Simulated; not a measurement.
## Stability checks on a candidate for SrTiO₃

It was relaxed at this level from a cell as deposited in COD.

All numbers below come from an electronic-structure code, DFT PBE, scalar-relativistic, plane waves, PAW. Settings of the last relaxation (5-atom cell): 420 eV, 8×8×8 k points, Gaussian smearing of 0.02 eV, no spin polarisation.

```xyz
5
Lattice="3.9365 0.0000 0.0000 0.0000 3.9365 0.0000 0.0000 0.0000 3.9365" Properties=species:S:1:pos:R:3 pbc="T T T"
Sr    0.0000    0.0000    0.0000
Ti    1.9682    1.9682    1.9682
O     0.0000    1.9682    1.9682
O     1.9682    0.0000    1.9682
O     1.9682    1.9682    0.0000
```

Energies over the elements count from the elements' standard structures at the same level (O₂ as a molecule), with no fitted energy shifts.

**Question.** These tests were run: energy against the elements; phonons on a 2×2×2 q mesh. What do they show?

**Answer.**

```csv
test,result
energy against the elements,−3.139 eV/atom
phonons on a 2×2×2 q mesh,imaginary modes down to 140i cm⁻¹
```

It fails one test: phonons on a 2×2×2 q mesh. So it isn't even a local minimum.

The run for the phonons used an 8×8×8 k mesh.

Wall time of the runs, where recorded: PBE single point (5 atoms), 4.1 s; PBE cell relaxation (2 runs, 5 atoms), 11 to 16 s each; PBE phonon run, 9.7 min. They ran on one thread of Intel Xeon at 2.7 GHz. This isn't a like-for-like benchmark. The hosts were shared with other jobs. The program was a development build.
